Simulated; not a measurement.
The cell comes from COD entry 4312726, which wasn't checked; take it as a given geometry.

An input for TaAl$_{3}$ and the output that it gave: DFT, LDA, all-electron LAPW, scalar-relativistic.

Command: `dft run input.yaml --threads 1 --pin off --max-ram 4096MiB --backend cpu --events-out ev --progress --plain --runs-dir out` The run took 3.1 min on 1 thread of Arm Neoverse V2, on a shared host, peak memory 1.4 GiB.

```yaml
crystal:
  lattice:
    - [-1.9206, 1.9206, 4.2701]
    - [1.9206, -1.9206, 4.2701]
    - [1.9206, 1.9206, -4.2701]
  atoms:
    - { symbol: Ta, position: [0.5, 0.5, 0.0] }
    - { symbol: Al, position: [0.0, 0.0, 0.0] }
    - { symbol: Al, position: [0.75, 0.25, 0.5] }
    - { symbol: Al, position: [0.25, 0.75, 0.5] }
kpoints:
  mp_grid: { grid: [15, 15, 15] }
  band_path:
    path:
      - [0.0, 0.0, 0.0]
      - [0.0, 0.0, 0.5]
      - [0.25, 0.25, 0.25]
      - [0.0, 0.5, 0.0]
      - [0.0, 0.0, 0.0]
      - [0.5, 0.5, -0.5]
      - [0.3005752183, 0.6994247817, -0.3005752183]
      - [-0.3005752183, 0.3005752183, 0.3005752183]
      - [0.0, 0.0, 0.0]
    npoints: 14
scf:
  occupations: { method: fermi_dirac, width: 0.05 }
hamiltonian:
  xc: lda
  pseudopotentials: { kind: all_electron, lapw: { basis_error: 0.001 } }
output:
  forces: true
  stress: true
  eigenvalues: true
  populations: true
  dos: { projected: true, de: 0.2, e_range: [-14, 8] }
```

What the program printed:

```
Ta: projections on atomic orbitals take those of the free atom 1s2 2s2 2p6 3s2 3p6 3d10 4s2 4p6 4d10 4f14 5s2 5p6 5d3 6s2, of charge +0.00 (hamiltonian.pseudopotentials.projection_atoms)
Al: projections on atomic orbitals take those of the free atom 1s2 2s2 2p6 3s2 3p1, of charge +0.00 (hamiltonian.pseudopotentials.projection_atoms)
LAPW: plane waves up to 7.689 Å⁻¹, error target 1.0e-3 eV per atom; small_component_spin mean_spin; Al in spheres of 1.199 Å, 11 of its electrons in bands, Dirac shells []; Ta in spheres of 1.518 Å, 37 of its electrons in bands, Dirac shells []
Engine: dft
Pseudopotentials: kind: all_electron
Pseudopotential: Ta, LAPW, valence charge 37, Koelling and Harmon's equation, gaussian nucleus
Pseudopotential: Al, LAPW, valence charge 11, Koelling and Harmon's equation, gaussian nucleus
Functional definition: SPW92
  exchange = slater_x
  correlation = pw_c
Crystal: 4 atoms, lattice volume = 63.005 Å³
Basis set: ecut = 225.23354878622936 eV, 487 PW (Γ), FFT grids on a1+a3, a2+a3, a3, exchange–correlation at level 2
Bands: 42, of which v1, the nominal top of the filled ones, is band 35 counted from 1 (34 counted from 0)
Symmetry: 16 space group operations
Space group: I4/mmm (ITA 139), of the structure as read, at distance tolerance 4.0e-5 Å
k-points: 288 of 3375
Non-local potential: Ta, projectors of the file, none
Non-local potential: Al, projectors of the file, none
Initial density: superposition of atomic densities (chi_scale 0.1, normalization cell, long waves kept (reshape's long-wave potential 0.00 eV rms))
Initial wavefunctions: plane waves of lowest kinetic energy (no species holds an atomic orbital)
Functional: x = slater, c = lda
iter 1 solved again at ethr=5.12e-4 eV; its pass at ethr=1.00e-1 eV (dr2=3.59e-1 eV) is discarded
SCF iter   1: F=—  HF=-444070.100629 eV  |F-HF|=—  |Δ(HF+E_count)|=         —  Δρ=2.38e-2  dr2=3.59e-1  ethr=5.12e-4  ⟨swp⟩=2.2  Hψ=79352  notcnv=0
preconditioner: auto → Kerker (q_TF=auto, 2.777 Å⁻¹)  [metal: Δε(μ)=0.037 eV  Ē_g=14.791 eV  σ=0.050 eV  W_gap=0.18  n_scr=30 (ndim 8)  ℏωp=24.8 eV  f_vac=0.000  D(μ)=0.62/eV (n_scr^D=0)]
SCF iter   2: F=—  HF=-444069.948150 eV  |F-HF|=—  |Δ(HF+E_count)|=   1.52e-1  Δρ=1.71e-2  dr2=2.98e-1  ethr=5.12e-4  ⟨swp⟩=2.0  Hψ=36273  notcnv=0
SCF iter   3: F=—  HF=-444069.876583 eV  |F-HF|=—  |Δ(HF+E_count)|=   7.16e-2  Δρ=9.29e-3  dr2=6.07e-2  ethr=4.26e-4  ⟨swp⟩=2.0  Hψ=35866  notcnv=0
SCF iter   4: F=—  HF=-444069.847479 eV  |F-HF|=—  |Δ(HF+E_count)|=   2.91e-2  Δρ=3.44e-3  dr2=1.02e-2  ethr=8.68e-5  ⟨swp⟩=2.0  Hψ=34377  notcnv=0
iter 5 solved again at ethr=1.04e-6 eV; its pass at ethr=1.46e-5 eV (dr2=7.27e-4 eV) is discarded
SCF iter   5: F=—  HF=-444069.848203 eV  |F-HF|=—  |Δ(HF+E_count)|=         —  Δρ=8.02e-4  dr2=7.25e-4  ethr=1.04e-6  ⟨swp⟩=2.0  Hψ=59179  notcnv=0
the basis was enlarged: its passes take 238.3 KiB over the memory plan, 1 of 1 planned eigensolver slots
SCF iter   6: F=—  HF=-444069.846102 eV  |F-HF|=—  |Δ(HF+E_count)|=   2.10e-3  Δρ=3.18e-4  dr2=4.82e-5  ethr=1.04e-6  ⟨swp⟩=2.0  Hψ=34333  notcnv=0
SCF iter   7: F=—  HF=-444069.846090 eV  |F-HF|=—  |Δ(HF+E_count)|=   1.16e-5  Δρ=1.42e-4  dr2=1.17e-5  ethr=6.89e-8  ⟨swp⟩=2.0  Hψ=34333  notcnv=0
SCF iter   8: F=—  HF=-444069.846089 eV  |F-HF|=—  |Δ(HF+E_count)|=   7.98e-7  Δρ=3.36e-5  dr2=1.12e-6  ethr=1.67e-8  ⟨swp⟩=2.0  Hψ=34333  notcnv=0
SCF iter   9: F=-444069.846089 eV  HF=-444069.846089 eV  |F-HF|=5.01e-8  |Δ(HF+E_count)|=   3.11e-7  Δρ=9.84e-6  dr2=9.03e-8  ethr=1.59e-9  ⟨swp⟩=2.0  Hψ=34333  notcnv=0
SCF 1 converged in 9 iterations: F = -444069.846089 eV  dr2 = 9.03e-8
NSCF: frozen V_eff on 113 k-points
SCF converged after 9 iterations
Free energy (F): -444069.846089 eV
Harris-Foulkes:  -444069.846089 eV  (|F-HF|=5.01e-8)
Internal energy: -444069.840239 eV  (E = F + TS)
E sigma→0 (E₀):  -444069.843164 eV
Entropy (-TS):   -0.005850 eV (-1.463 meV/atom)
Fermi energy:    14.777986 eV
--- Per-component energies (eV) ---
  E_band       = -3569.659488
  E_kinetic    = 493294.411719
  E_xc         = -9819.325329
  E_electrostatic = -927544.926628  (all electrons and nuclei)
  E_smearing   = -0.005850  (= −TS)
  E_closure    = 0.000000  (closes the sum)
  E_atoms      = -444045.204840  (free atoms, spherical and without spin; not in F)
  Σ components = -444069.846089   (vs F -444069.846089, Δ=0.00e0)
  Basis errors (estimates in eV, not in F): energy 3.4e-4 per atom: plane waves 2.9e-4 (1.6e-4 summed), levels above the bands 1.4e-51, relativity 4.0e-9, radial functions 4.2e-5, core shells 2.3e-7; eigenvalues (radial functions only) 1.2e-6; not estimated: angular momenta, meshes, grids; target (lapw.basis_error) 1.0e-3; muffin-tin radii Al 1.199 Å, Ta 1.518 Å
--- Forces (eV/Å), atoms counted from 1 ---
  atom   1  Ta    -0.00000000     0.00000000    -0.00000000
  atom   2  Al    -0.00000000     0.00000000    -0.00000000
  atom   3  Al     0.00000000     0.00000000     0.00000000
  atom   4  Al     0.00000000     0.00000000     0.00000000
  max |Σ_I F_I| component: 1.26e-17 eV/Å
--- Stress (GPa, compression-positive) ---
       -4.951739       0.000000       0.000000
        0.000000      -4.951739      -0.000000
        0.000000      -0.000000      -4.720591
  P = ⅓ Tr σ = -4.8747 GPa (-48.747 kbar)
--- Band table (eV; the first three rows and the last of 288) ---
  k-point 0: bands = ["-201.4967", "-201.4561", "-201.4468", "-201.4369", "-201.4369", "-87.5089", "-87.3847", "-87.3805", "-52.8448", "-49.7576", "-49.6846", "-49.6846", "-49.5983", "-49.5983", "-49.5778", "-49.5778", "-49.5663", "-49.5627", "-19.4572", "-19.4572", "-19.2839", "-4.7853", "-4.7853", "-4.7500", "-4.7248", "-4.7226", "-4.7226", "-4.7158", "3.8900", "10.7488", "11.8292", "11.9275", "12.5557", "12.5557", "14.9264", "16.1077", "16.1077", "16.4168", "16.8264", "19.0969", "19.6608", "19.6608"]
  k-point 1: bands = ["-201.4967", "-201.4561", "-201.4468", "-201.4369", "-201.4369", "-87.5089", "-87.3846", "-87.3806", "-52.8448", "-49.7576", "-49.6846", "-49.6845", "-49.5984", "-49.5974", "-49.5787", "-49.5777", "-49.5662", "-49.5628", "-19.4594", "-19.4590", "-19.2836", "-4.7853", "-4.7853", "-4.7498", "-4.7247", "-4.7226", "-4.7226", "-4.7158", "3.9914", "10.8421", "11.5869", "11.8970", "12.2691", "12.8164", "14.3580", "16.2303", "16.2739", "16.7128", "16.8164", "19.2415", "19.6877", "19.9441"]
  k-point 2: bands = ["-201.4967", "-201.4561", "-201.4468", "-201.4369", "-201.4369", "-87.5089", "-87.3844", "-87.3808", "-52.8446", "-49.7575", "-49.6846", "-49.6845", "-49.5986", "-49.5947", "-49.5815", "-49.5775", "-49.5660", "-49.5630", "-19.4654", "-19.4641", "-19.2828", "-4.7854", "-4.7853", "-4.7495", "-4.7245", "-4.7228", "-4.7227", "-4.7160", "4.2922", "11.1102", "11.2285", "11.6488", "11.8271", "13.1780", "13.3156", "16.4127", "16.5398", "16.5493", "17.7256", "19.1884", "19.8159", "20.4126"]
  k-point 287: bands = ["-201.4967", "-201.4561", "-201.4468", "-201.4369", "-201.4369", "-87.5089", "-87.3847", "-87.3805", "-52.8449", "-49.7572", "-49.6847", "-49.6847", "-49.5979", "-49.5979", "-49.5780", "-49.5780", "-49.5665", "-49.5628", "-19.4598", "-19.4575", "-19.2890", "-4.7854", "-4.7852", "-4.7496", "-4.7245", "-4.7229", "-4.7228", "-4.7160", "6.0268", "6.1913", "11.2319", "12.9026", "13.3813", "14.0759", "14.6574", "14.7451", "15.1810", "17.8136", "19.8346", "20.0702", "20.4281", "20.4768"]
--- Löwdin populations: 4 sites ---
  site symbol       q [e]
     0     Ta     72.9413
     1     Al     12.9262
     2     Al     13.0015
     3     Al     13.0015
  spilling = 0.001156 (of n_electrons = 112.000000)
```
